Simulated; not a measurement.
# LaAl2Ge2 (P-3m1): response to moved atoms and strain

How does LaAl2Ge2 (P-3m1) push back when it is distorted? Each run changes the relaxed cell in one way.

Method: DFT r²SCAN, scalar-relativistic, plane waves, PAW.

1 further run of the same task is left out (it didn't finish).

### 1 Starting point

Symmetry: P-3m1, No. 164, trigonal system. The conventional cell has a = 4.277 Å, b = 4.277 Å, c = 7.086 Å, α = 90.00°, β = 90.00°, γ = 120.00°. La (site symmetry -3m) is surrounded by 6 Ge at 3.14 Å and 6 Al at 3.58 Å. Around Al (site symmetry 3m) lie 4 Ge at 2.55 to 2.57 Å. Around Ge (site symmetry 3m) lie 4 Al at 2.55 to 2.57 Å.

As a file:

```cif
data_structure
_symmetry_space_group_name_H-M 'P 1'
_symmetry_Int_Tables_number 1
_cell_length_a 4.2769
_cell_length_b 4.2769
_cell_length_c 7.0859
_cell_angle_alpha 90.000
_cell_angle_beta 90.000
_cell_angle_gamma 120.000
_cell_volume 112.25
loop_
_atom_site_label
_atom_site_type_symbol
_atom_site_fract_x
_atom_site_fract_y
_atom_site_fract_z
_atom_site_occupancy
La1 La 0.00000 0.00000 0.00000 1
Al1 Al 0.33333 0.66667 0.63516 1
Al2 Al 0.66667 0.33333 0.36484 1
Ge1 Ge 0.33333 0.66667 0.27274 1
Ge2 Ge 0.66667 0.33333 0.72726 1
```

An earlier run at r²SCAN left this cell at 22.450 Å³/atom and 0.02 GPa (8×8×4 mesh).

The changes: atom 1 (La) moved 0.05 Å along z; strain e4 = +0.02, atoms carried along; all atoms moved at random (σ = 0.06 Å), cell strained at random (1 %).

### 2 Atom 1 (La) moved 0.05 Å along z

input.yaml reads:

```yaml
crystal:
  lattice:
    - [4.2768956078, 0.0, 0.0]
    - [-2.1384478039, 3.7039002457, 0.0]
    - [0.0, 0.0, 7.085881731]
  atoms:
    - { symbol: La, position: [0.0, 0.0, 0.0070562849] }
    - { symbol: Al, position: [0.3333333333, 0.6666666667, 0.6351558873] }
    - { symbol: Al, position: [0.6666666667, 0.3333333333, 0.3648441127] }
    - { symbol: Ge, position: [0.3333333333, 0.6666666667, 0.272740261] }
    - { symbol: Ge, position: [0.6666666667, 0.3333333333, 0.727259739] }
basis:
  ecutwfc: 500
  ecutrho_ratio: 4
kpoints:
  mp_grid: { grid: [8, 8, 4] }
hamiltonian:
  xc: r2scan
scf:
  occupations: { method: gaussian, width: 0.05 }
output:
  forces: true
  stress: true
  eigenvalues: true
  write_density: true
  write_potential: true
  elf: true
  volumetric_format: npy
```

The run is started by

```
dft run input.yaml --threads 4 --pin off --max-ram 8192MiB --backend cpu --events-out ev --progress --plain --runs-dir out
```

The program printed:

```text
Warning: RAYON_NUM_THREADS=4 ignored (pool sized by the plan → 4); use --threads N
Engine: dft, aarch64-unknown-linux-gnu
Pseudopotentials: kind: paw
Pseudopotential: La, paw, valence charge 11, recommended cutoff 500 eV (meta_gga), La.paw
Pseudopotential: Al, paw, valence charge 3, recommended cutoff 500 eV (meta_gga), Al.paw
Pseudopotential: Ge, paw, valence charge 14, recommended cutoff 500 eV (meta_gga), Ge.paw
Functional definition: r2SCAN
  parameter k0 = 0.174
  parameter k1 = 0.065
  parameter a1 = 4.9479
  exchange = r2scan_x(k0 = k0, k1 = k1, a1 = a1)
  correlation = r2scan_c
Crystal: 5 atoms, lattice volume = 112.249 Å³
Basis set: ecut = 500 eV, 2839 PW (Γ), exchange–correlation on 128×128×216 points (64 copies of the dense FFT grid, shifted against one another)
Bands: 28, of which v1, the nominal top of the filled ones, is band 23 counted from 1 (22 counted from 0)
Symmetry: 6 space group operations
Space group: P3m1 (ITA 156), of the structure as read, at distance tolerance 4.8e-5 Å
k-points: 35 of 256 (time reversal used)
Non-local potential: La, projectors of the file, l = 0: 3, l = 1: 2, l = 2: 2, l = 3: 3
Non-local potential: Al, projectors of the file, l = 0: 2, l = 1: 2, l = 2: 1
Non-local potential: Ge, projectors of the file, l = 0: 2, l = 1: 2, l = 2: 3, l = 3: 1
PAW form: soft (Blöchl's): semilocal exchange-correlation on the pseudo side does not see the compensation charge
PAW frozen core: La, regenerated for the run's functional (the file was generated under x = pbe(κ = 0.804, μ = 0.2195149727645171), c = pbe(β = 0.06672455060314922))
PAW frozen core: Al, regenerated for the run's functional (the file was generated under x = pbe(κ = 0.804, μ = 0.2195149727645171), c = pbe(β = 0.06672455060314922))
PAW frozen core: Ge, regenerated for the run's functional (the file was generated under x = pbe(κ = 0.804, μ = 0.2195149727645171), c = pbe(β = 0.06672455060314922))
PAW one-centre angular grid: La, 974 points (default); XC on 160 Gauss nodes
PAW one-centre angular grid: Al, 302 points (default); XC on 160 Gauss nodes
PAW one-centre angular grid: Ge, 590 points (default); XC on 160 Gauss nodes
Initial density: superposition of atomic densities (neutral atoms: chi_scale 0, normalization atom), corrected by the library's trained network
Initial wavefunctions: pseudopotential atomic-orbital guess
Functional: x = r2scan, c = r2scan; τ floored in thin density (d = 2e-4 eV/Å³)
SCF iter   1: F=—  HF=-15953.978009 eV  |F-HF|=—  |Δ(HF+E_count)|=         —  Δρ=6.85e-3  dr2=8.03e-2  dr2_τ=1.76e-2  ethr=1.77e-3  ⟨swp⟩=6.2  Hψ=4379  notcnv=0
preconditioner: auto → Resta (q_TF=auto, 2.343 Å⁻¹)  ε∞=5.8  [insulator: Δε(μ)=0.065 eV  Ē_g=6.627 eV  σ=0.050 eV  W_gap=0.58  n_scr=22 (ndim 8)  ℏωp=14.5 eV  f_vac=0.000  D(μ)=1.71/eV (n_scr^D=2)  ε∞_Penn≈5.8]
SCF iter   2: F=—  HF=-15954.045828 eV  |F-HF|=—  |Δ(HF+E_count)|=   6.78e-2  Δρ=3.04e-3  dr2=1.65e-2  dr2_τ=3.79e-4  ethr=1.79e-4  ⟨swp⟩=3.4  Hψ=2360  notcnv=0  defer=38
SCF iter   3: F=—  HF=-15954.042422 eV  |F-HF|=—  |Δ(HF+E_count)|=   3.41e-3  Δρ=1.35e-3  dr2=2.49e-3  dr2_τ=7.29e-5  ethr=3.66e-5  ⟨swp⟩=3.4  Hψ=1951  notcnv=0  defer=38
SCF iter   4: F=—  HF=-15954.042105 eV  |F-HF|=—  |Δ(HF+E_count)|=   3.17e-4  Δρ=4.12e-4  dr2=1.78e-4  dr2_τ=6.10e-6  ethr=5.54e-6  ⟨swp⟩=2.1  Hψ=1824  notcnv=0  defer=38
SCF iter   5: F=—  HF=-15954.042152 eV  |F-HF|=—  |Δ(HF+E_count)|=   4.75e-5  Δρ=1.32e-4  dr2=2.59e-5  dr2_τ=1.91e-7  ethr=3.95e-7  ⟨swp⟩=2.5  Hψ=1993  notcnv=0  defer=38
SCF iter   6: F=—  HF=-15954.042156 eV  |F-HF|=—  |Δ(HF+E_count)|=   3.88e-6  Δρ=4.56e-5  dr2=7.56e-6  dr2_τ=1.27e-7  ethr=5.75e-8  ⟨swp⟩=2.1  Hψ=1770  notcnv=0  defer=38
SCF iter   7: F=—  HF=-15954.042155 eV  |F-HF|=—  |Δ(HF+E_count)|=   1.75e-6  Δρ=1.18e-5  dr2=2.14e-7  dr2_τ=1.91e-9  ethr=1.68e-8  ⟨swp⟩=2.3  Hψ=1691  notcnv=0  defer=38
SCF iter   8: F=-15954.042155 eV  HF=-15954.042155 eV  |F-HF|=6.61e-8  |Δ(HF+E_count)|=   2.16e-8  Δρ=5.32e-6  dr2=3.12e-8  dr2_τ=3.75e-10  ethr=2.22e-10  ⟨swp⟩=15.4  Hψ=7921  notcnv=0
SCF 1 converged in 8 iterations: F = -15954.042155 eV  dr2 = 3.12e-8
SCF converged after 8 iterations
Free energy (F): -15954.042155 eV
Harris-Foulkes:  -15954.042155 eV  (|F-HF|=6.61e-8)
Internal energy: -15954.040040 eV  (E = F + TS)
E sigma→0 (E₀):  -15954.041097 eV
Entropy (-TS):   -0.002115 eV (-0.423 meV/atom)
Fermi energy:    9.769396 eV
--- Per-component energies (eV) ---
  E_band       = -318.002592
  E_kinetic    = 461.634587
  E_local      = -5588.588216  (includes V_loc(G=0)·N_el)
  E_nonlocal   = 952.816350
  E_hartree    = 2459.239687
  E_xc         = -345.099549
  E_vxc        = -359.891789  (∫ρ·V_xc dr)
  E_paw        = -10451.705817  (= ΣΔE_a)
  E_vpaw       = -720.619235  (= ΣTr[D̂ρ^β])
  E_aug_tail   = 0.000036  (compensation charges beyond the density's cutoff)
  E_vtau       = 18.165237  (kinetic-family band-sum trace: ∫τ·v_τ [+ j·A + Jᵃ·Aᵃ] dr)
  E_ewald      = -3440.113883
  E_core_change = -2.223235  (= ΣΔE_core)
  E_smearing   = -0.002115  (= −TS)
  E_closure    = -0.000000  (closes the sum)
  Σ components = -15954.042155   (vs F -15954.042155, Δ=0.00e0)
--- Forces (eV/Å), atoms counted from 1 ---
  atom   1  La    -0.00000000     0.00000000    -0.33559297
  atom   2  Al    -0.00000000    -0.00000000     0.05899391
  atom   3  Al     0.00000000     0.00000000     0.06465579
  atom   4  Ge    -0.00000000    -0.00000000     0.11419250
  atom   5  Ge     0.00000000     0.00000000     0.09779515
  max |Σ_I F_I| component: 4.44e-5 eV/Å
--- Stress (GPa, compression-positive) ---
        0.050241       0.000000       0.000000
       -0.000000       0.050241      -0.000000
        0.000000       0.000000       0.070777
  P = ⅓ Tr σ = 0.0571 GPa (0.571 kbar)
--- Band table (eV; the first three rows and the last of 35) ---
  k-point 0: bands = ["-24.5022", "-15.2414", "-15.2414", "-15.2223", "-15.2087", "-15.2087", "-15.1937", "-15.1937", "-15.1780", "-15.1633", "-15.1633", "-8.0152", "-7.6523", "-7.6523", "-2.1227", "0.2760", "4.2228", "7.2737", "7.2737", "8.9269", "9.0352", "9.0352", "9.5084", "10.1556", "10.8036", "10.8036", "11.3654", "11.3654"]
  k-point 1: bands = ["-24.5022", "-15.2414", "-15.2414", "-15.2223", "-15.2087", "-15.2087", "-15.1936", "-15.1936", "-15.1780", "-15.1633", "-15.1633", "-8.0212", "-7.6523", "-7.6523", "-1.9478", "-0.1004", "4.8239", "7.4275", "7.4275", "8.1097", "8.5964", "8.5964", "9.1586", "10.4185", "10.6549", "10.6549", "11.4750", "11.4750"]
  k-point 2: bands = ["-24.5022", "-15.2415", "-15.2415", "-15.2223", "-15.2087", "-15.2087", "-15.1935", "-15.1935", "-15.1780", "-15.1633", "-15.1633", "-8.0271", "-7.6523", "-7.6523", "-1.6982", "-0.5181", "5.7569", "6.9427", "7.7600", "7.7600", "8.0559", "8.0559", "9.2470", "10.2676", "10.5033", "10.5033", "11.5803", "11.5803"]
  k-point 34: bands = ["-24.4680", "-15.2402", "-15.2382", "-15.2197", "-15.2098", "-15.2086", "-15.1925", "-15.1904", "-15.1751", "-15.1642", "-15.1631", "-8.0206", "-7.8943", "-7.8462", "-0.1784", "0.3335", "3.6809", "3.8764", "5.3323", "6.4138", "6.7935", "7.4300", "10.0425", "10.6105", "11.4087", "11.4624", "11.7248", "11.7489"]
```

Wall time 10 s (4 threads of Arm Neoverse V1, shared host); peak memory 0.64 GiB.

In short: volume 22.450 Å³/atom, pressure 0.06 GPa, a metal on this mesh.

Forces on the atoms, as numbers:

```csv
atom,x (eV/Å),y (eV/Å),z (eV/Å)
La1,0.000,0.000,-0.336
Al2,0.000,0.000,0.059
Al3,0.000,0.000,0.065
Ge4,0.000,0.000,0.114
Ge5,0.000,0.000,0.098
```

Density in a lattice plane of the grid's cell (edges 4.28 and 7.09 Å, at 0.333 of the third edge), which holds Al and Ge.

Ten even steps from '0' (0.05 e/Å³) to '9' (32.75 e/Å³):
```
00000000000000
00000000000000
00000000000000
00000000011000
00000000297100
00000000286100
00000000010000
00000000000000
00000000000000
00000000000000
00000000000000
00000000000000
00000000000000
00000000000000
00000000000000
00000000000000
00000000000000
00000000000000
00000000000000
00000000000000
```
Columns run along the first of these edges and rows up along the second, over one cell in 14 and 20 even steps from the bottom left corner. Atoms in the plane (fractional): Al at (0.67, 0.36), Ge at (0.67, 0.73).

ELF in the same plane.

Ten even steps from ' ' (0.01) to '@' (0.82):
```
..::----::....--**####++::..
............==##%%%%%%##**--
--..  ....==**##**++++**##**
**--::::==####++--..::==++##
##**==++**##**==      ..==##
%%**++++##%%**==..    ..==##
##**====**##**==--::::--++##
++==----==******++++++******
--::::::--==**##%%@@@@%%##++
--::::::::--++##@@@@@@%%**==
----------======--::--======
++++==++++++++::        ==**
##**++****####==  ..    **%%
%%##****##%%%%##::    --%%%%
##******####%%##++--==**%%%%
++++++++++********++++******
::::::::::----==========----
....::::........::::::::....
..--==--::..    ..::::..    
::==++++--..  ..::==--::..  
```
Columns run along the first of these edges and rows up along the second, over one cell in 14 and 20 even steps from the bottom left corner. Atoms in the plane (fractional): Al at (0.67, 0.36), Ge at (0.67, 0.73).

Both are smooth fields of the valence electrons: close to the nuclei they are not physical.

Outside the cores ELF peaks at 0.84 on the Al–Ge line, 1.0 Å from Al; 0.72 beside Ge, off the lines to its neighbours, 1.3 Å from Ge.

### 3 Strain e4 = +0.02, atoms carried along

Changes to input.yaml since step 2:

```diff
@@ -3,6 +3,6 @@
     - [4.2768956078, 0.0, 0.0]
-    - [-2.1384478039, 3.7039002457, 0.0]
-    - [0.0, 0.0, 7.085881731]
+    - [-2.1384478039, 3.7039002457, 0.0370390025]
+    - [0.0, 0.0708588173, 7.085881731]
   atoms:
-    - { symbol: La, position: [0.0, 0.0, 0.0070562849] }
+    - { symbol: La, position: [0.0, 0.0, 0.0] }
     - { symbol: Al, position: [0.3333333333, 0.6666666667, 0.6351558873] }
@@ -24,5 +24 @@
   eigenvalues: true
-  write_density: true
-  write_potential: true
-  elf: true
-  volumetric_format: npy
```

The run is started by

```
dft run input.yaml --threads 4 --pin off --max-ram 8192MiB --backend cpu --events-out ev --progress --plain --runs-dir out
```

The program printed:

```text
Warning: RAYON_NUM_THREADS=4 ignored (pool sized by the plan → 4); use --threads N
Engine: dft, aarch64-unknown-linux-gnu
Pseudopotentials: kind: paw
Pseudopotential: La, paw, valence charge 11, recommended cutoff 500 eV (meta_gga), La.paw
Pseudopotential: Al, paw, valence charge 3, recommended cutoff 500 eV (meta_gga), Al.paw
Pseudopotential: Ge, paw, valence charge 14, recommended cutoff 500 eV (meta_gga), Ge.paw
Functional definition: r2SCAN
  parameter k0 = 0.174
  parameter k1 = 0.065
  parameter a1 = 4.9479
  exchange = r2scan_x(k0 = k0, k1 = k1, a1 = a1)
  correlation = r2scan_c
Crystal: 5 atoms, lattice volume = 112.238 Å³
Basis set: ecut = 500 eV, 2841 PW (Γ), exchange–correlation on 128×128×216 points (64 copies of the dense FFT grid, shifted against one another)
Bands: 28, of which v1, the nominal top of the filled ones, is band 23 counted from 1 (22 counted from 0)
Symmetry: 4 space group operations
Space group: C2/m (ITA 12), of the structure as read, at distance tolerance 4.8e-5 Å
k-points: 78 of 256
Non-local potential: La, projectors of the file, l = 0: 3, l = 1: 2, l = 2: 2, l = 3: 3
Non-local potential: Al, projectors of the file, l = 0: 2, l = 1: 2, l = 2: 1
Non-local potential: Ge, projectors of the file, l = 0: 2, l = 1: 2, l = 2: 3, l = 3: 1
PAW form: soft (Blöchl's): semilocal exchange-correlation on the pseudo side does not see the compensation charge
PAW frozen core: La, regenerated for the run's functional (the file was generated under x = pbe(κ = 0.804, μ = 0.2195149727645171), c = pbe(β = 0.06672455060314922))
PAW frozen core: Al, regenerated for the run's functional (the file was generated under x = pbe(κ = 0.804, μ = 0.2195149727645171), c = pbe(β = 0.06672455060314922))
PAW frozen core: Ge, regenerated for the run's functional (the file was generated under x = pbe(κ = 0.804, μ = 0.2195149727645171), c = pbe(β = 0.06672455060314922))
PAW one-centre angular grid: La, 974 points (default); XC on 160 Gauss nodes
PAW one-centre angular grid: Al, 302 points (default); XC on 160 Gauss nodes
PAW one-centre angular grid: Ge, 590 points (default); XC on 160 Gauss nodes
Initial density: superposition of atomic densities (neutral atoms: chi_scale 0, normalization atom), corrected by the library's trained network
Initial wavefunctions: pseudopotential atomic-orbital guess
Functional: x = r2scan, c = r2scan; τ floored in thin density (d = 2e-4 eV/Å³)
SCF iter   1: F=—  HF=-15953.978290 eV  |F-HF|=—  |Δ(HF+E_count)|=         —  Δρ=6.85e-3  dr2=8.05e-2  dr2_τ=1.76e-2  ethr=1.77e-3  ⟨swp⟩=6.2  Hψ=9766  notcnv=0
preconditioner: auto → Kerker (q_TF=auto, 2.343 Å⁻¹)  [metal: Δε(μ)=0.018 eV  Ē_g=6.631 eV  σ=0.050 eV  W_gap=0.20  n_scr=22 (ndim 8)  ℏωp=14.5 eV  f_vac=0.000  D(μ)=1.63/eV (n_scr^D=2)]
SCF iter   2: F=—  HF=-15954.048892 eV  |F-HF|=—  |Δ(HF+E_count)|=   7.06e-2  Δρ=3.54e-3  dr2=2.54e-2  dr2_τ=3.22e-4  ethr=1.79e-4  ⟨swp⟩=3.2  Hψ=5221  notcnv=0  defer=85
SCF iter   3: F=—  HF=-15954.043341 eV  |F-HF|=—  |Δ(HF+E_count)|=   5.55e-3  Δρ=1.62e-3  dr2=4.89e-3  dr2_τ=9.18e-5  ethr=5.63e-5  ⟨swp⟩=3.6  Hψ=4350  notcnv=0  defer=86
SCF iter   4: F=—  HF=-15954.042304 eV  |F-HF|=—  |Δ(HF+E_count)|=   1.04e-3  Δρ=4.67e-4  dr2=3.20e-4  dr2_τ=8.19e-6  ethr=1.09e-5  ⟨swp⟩=2.2  Hψ=4132  notcnv=0  defer=86
SCF iter   5: F=—  HF=-15954.042326 eV  |F-HF|=—  |Δ(HF+E_count)|=   2.22e-5  Δρ=1.55e-4  dr2=3.61e-5  dr2_τ=6.46e-7  ethr=7.11e-7  ⟨swp⟩=2.1  Hψ=4158  notcnv=0  defer=85
SCF iter   6: F=—  HF=-15954.042331 eV  |F-HF|=—  |Δ(HF+E_count)|=   4.79e-6  Δρ=4.06e-5  dr2=2.86e-6  dr2_τ=3.41e-8  ethr=8.03e-8  ⟨swp⟩=2.0  Hψ=3883  notcnv=0  defer=85
SCF iter   7: F=—  HF=-15954.042331 eV  |F-HF|=—  |Δ(HF+E_count)|=   2.63e-7  Δρ=1.12e-5  dr2=3.47e-7  dr2_τ=8.78e-10  ethr=6.35e-9  ⟨swp⟩=2.0  Hψ=3778  notcnv=0  defer=85
SCF iter   8: F=-15954.042331 eV  HF=-15954.042331 eV  |F-HF|=2.79e-8  |Δ(HF+E_count)|=   1.76e-8  Δρ=4.32e-6  dr2=5.31e-8  dr2_τ=2.51e-10  ethr=2.22e-10  ⟨swp⟩=11.2  Hψ=10639  notcnv=0
SCF 1 converged in 8 iterations: F = -15954.042331 eV  dr2 = 5.31e-8
SCF converged after 8 iterations
Free energy (F): -15954.042331 eV
Harris-Foulkes:  -15954.042331 eV  (|F-HF|=2.79e-8)
Internal energy: -15954.040274 eV  (E = F + TS)
E sigma→0 (E₀):  -15954.041303 eV
Entropy (-TS):   -0.002057 eV (-0.411 meV/atom)
Fermi energy:    9.773434 eV
--- Per-component energies (eV) ---
  E_band       = -317.927631
  E_kinetic    = 461.627993
  E_local      = -5587.877048  (includes V_loc(G=0)·N_el)
  E_nonlocal   = 952.820639
  E_hartree    = 2458.922861
  E_xc         = -345.096492
  E_vxc        = -359.886912  (∫ρ·V_xc dr)
  E_paw        = -10451.707417  (= ΣΔE_a)
  E_vpaw       = -720.622052  (= ΣTr[D̂ρ^β])
  E_aug_tail   = 0.000032  (compensation charges beyond the density's cutoff)
  E_vtau       = 18.164784  (kinetic-family band-sum trace: ∫τ·v_τ [+ j·A + Jᵃ·Aᵃ] dr)
  E_ewald      = -3440.507606
  E_core_change = -2.223235  (= ΣΔE_core)
  E_smearing   = -0.002057  (= −TS)
  E_closure    = 0.000000  (closes the sum)
  Σ components = -15954.042331   (vs F -15954.042331, Δ=0.00e0)
--- Forces (eV/Å), atoms counted from 1 ---
  atom   1  La     0.00000000     0.00000000     0.00000000
  atom   2  Al     0.00000000     0.05893065    -0.00060106
  atom   3  Al     0.00000000    -0.05893065     0.00060106
  atom   4  Ge     0.00000000     0.01275687     0.00476556
  atom   5  Ge     0.00000000    -0.01275687    -0.00476556
  max |Σ_I F_I| component: 1.73e-18 eV/Å
--- Stress (GPa, compression-positive) ---
        0.491882       0.000000      -0.000000
        0.000000      -0.400527      -1.167009
       -0.000000      -1.167008       0.069597
  P = ⅓ Tr σ = 0.0537 GPa (0.537 kbar)
--- Band table (eV; the first three rows and the last of 78) ---
  k-point 0: bands = ["-24.4993", "-15.2174", "-15.2165", "-15.2162", "-15.2155", "-15.1988", "-15.1987", "-15.1869", "-15.1852", "-15.1839", "-15.1826", "-8.0125", "-7.6531", "-7.6454", "-2.1227", "0.2787", "4.2247", "7.2460", "7.3138", "8.8958", "9.0281", "9.0780", "9.5279", "10.1352", "10.7655", "10.8510", "11.2825", "11.3718"]
  k-point 1: bands = ["-24.4993", "-15.2185", "-15.2174", "-15.2155", "-15.2144", "-15.1989", "-15.1986", "-15.1867", "-15.1854", "-15.1837", "-15.1828", "-8.0185", "-7.6530", "-7.6454", "-1.9472", "-0.0988", "4.8273", "7.4044", "7.4664", "8.1098", "8.5818", "8.6072", "9.1638", "10.4126", "10.6629", "10.6666", "11.4343", "11.4998"]
  k-point 2: bands = ["-24.4993", "-15.2190", "-15.2181", "-15.2149", "-15.2138", "-15.1990", "-15.1986", "-15.1865", "-15.1855", "-15.1832", "-15.1832", "-8.0245", "-7.6530", "-7.6454", "-1.6968", "-0.5178", "5.7646", "6.9413", "7.7622", "7.8108", "8.0128", "8.0538", "9.2502", "10.2701", "10.5078", "10.5122", "11.5636", "11.5951"]
  k-point 77: bands = ["-24.4683", "-15.2169", "-15.2153", "-15.2151", "-15.2110", "-15.1964", "-15.1964", "-15.1878", "-15.1861", "-15.1832", "-15.1822", "-8.0155", "-7.8622", "-7.8359", "-0.5388", "0.4925", "3.5454", "4.2172", "5.5469", "6.7240", "6.8273", "7.7066", "10.1983", "10.2217", "11.4195", "11.5048", "11.5807", "11.7980"]
```

Run time: 11 s. Hardware: 4 threads of Arm Neoverse V1, shared host; peak memory 0.79 GiB.

Result: volume 22.448 Å³/atom, pressure 0.05 GPa, no gap.

Forces on the atoms, as numbers:

```csv
atom,x (eV/Å),y (eV/Å),z (eV/Å)
Al2,0.000,0.059,-0.001
Al3,0.000,-0.059,0.001
Ge4,0.000,0.013,0.005
Ge5,0.000,-0.013,-0.005
```

(Part 1 of 2 ends here.)
